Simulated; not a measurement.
**ZrSeS: the effect of functional**

ZrSeS:

```
Zr Se S
1.0
     3.67347    0.00000    0.00000
    -1.83674    3.18132    0.00000
     0.00000    0.00000    6.10754
Zr Se S
1 1 1
Cartesian
  0.0000 0.0000 0.0764
  1.8367 1.0604 4.6013
  0.0000 2.1209 1.4298
```

The cell comes from a database or a generator and needn't be the stable form of this composition.

The cell isn't the ideal one: volume scaled by 0.94.

Alike in all runs:

| Property | Result |
| --- | --- |
| Program | unnamed code |
| Task | single point |
| Potentials or basis | built-in PAW |
| k mesh | 8 × 8 × 5 |
| Occupations | fermi-dirac, width 0.05 eV |
| Spin | no spin polarisation |

```tsv
functional	cutoff	gap on the mesh (eV)	pressure (GPa)	largest force (eV/Å)
LDA	420 eV (not typed: the program's choice for these potentials)	?	?	?
PBEsol	420 eV (not typed: the program's choice for these potentials)	0.56	2.9	0.65
r2SCAN	500 eV (not typed: the program's choice for these potentials)	0.94	6.0	0.75
```

What does the run with functional LDA give?

gap on the mesh 0.53 eV; pressure 0.8 GPa; largest force 0.47 eV/Å.

Caveats: odd divisions of the mesh miss points on the zone boundary, where band edges often lie, so the gap on the mesh can be too wide; the PAW data sets come from PBE, with cores solved anew for the run's functional, which leaves a small shift of forces and pressure; this functional lacks dispersion, which binds the layers, so the pressure and a relaxed spacing across them are unreliable (some runs).

A k mesh can miss the band edges.

Wall time of the runs with 3 atoms in the input: LDA single point, 3.2 s; PBEsol single point, 3.4 s; r2SCAN single point, 7.3 s. They ran on one thread of Intel Xeon at 2.3 GHz. Launch command: `dft run input.yaml --threads 1 --pin off --max-ram 3584MiB --backend cpu --events-out ev --progress --plain --runs-dir out`. The times give a sense of scale, and aren't a controlled comparison. The hosts were shared with other jobs. The program was a development build.
